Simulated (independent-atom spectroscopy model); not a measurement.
# Ba₃SrTa₂O₉: electron backscattering and penetration

Material: Ba₃SrTa₂O₉, density 7.291 g/cm³ (from a cell in the Crystallography Open Database). Monte Carlo simulation with 6000 electron tracks, free-atom Dirac elastic cross sections and the Joy-Luo stopping power; no straggling, secondaries or channelling.

Input settings:

```yaml
task: "sem"
elements: ["Ba", "Sr", "Ta", "O"]
counts: [3, 1, 2, 9]
density: 7.291   # g/cm^3
beam_energy: [3, 10, 25]   # keV
tilt: 60   # deg
```

Beam tilt 60° from the normal.

| beam (keV) | backscatter coefficient | mean exit energy / beam energy | depth holding 99 % of tracks (nm) | median deposition depth (nm) | radius holding 90 % of exits (nm) |
| --- | --- | --- | --- | --- | --- |
| 3 | 0.53 | 0.75 | 65 | 15 | 39 |
| 10 | 0.55 | 0.79 | 390 | 98 | 230 |
| 25 | 0.57 | 0.81 | 1700 | 460 | 980 |

Run: 0.91 s of CPU time on 1 thread of Intel(R) Xeon(R) Processor @ 2.60GHz (shared host), peak memory 0.87 GiB.
